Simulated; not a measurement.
Space group F-43m (No. 216). a = 5.995 Å, b = 5.995 Å, c = 5.995 Å, α = 90.00°, β = 90.00°, γ = 90.00°
```tsv
atom	site	symmetry	x	y	z
Mg	4a	-43m	0.0000	0.0000	0.0000
Se	4d	-43m	0.2500	0.2500	0.7500
```

Equation of state of this MgSe structure (not necessarily the ground state), with shape and atoms relaxed at each volume where symmetry leaves them free. The calculation used an electronic-structure code, DFT PBE, scalar-relativistic, plane waves, PAW.

Cutoff 420 eV; k points 8×8×8 on the computed 2-atom cell (Γ-centred); Gaussian smearing, width 0.02 eV; no spin polarisation.

```tsv
V (Å³/atom)	E − E(largest V) (meV/atom)	P (GPa)	gap on mesh (eV)
23.701	35.61	7.47	3.11
24.509	3.95	5.15	2.96
25.317	-16.88	3.16	2.81
26.125	-28.44	1.46	2.67
26.933	-32.05	0.00	2.54
27.740	-28.84	-1.25	2.42
28.548	-19.77	-2.32	2.30
29.626	0.00	-3.52	2.16
```

Q: Fit a third-order Birch–Murnaghan equation to E(V).

A: V0 = 26.94 Å³/atom, B0 = 45 GPa, B0' = 4.1.

This zinc-blende form isn't the usual stable structure of the compound.

Timing: 8 of the runs behind this (inputs of 2 atoms) took 1.4 to 19 s of wall time each (median 1.5 s), on one thread of Arm Neoverse N1 or Intel Xeon Platinum 8488C (Sapphire Rapids). The hosts were shared, and the program was a development build.
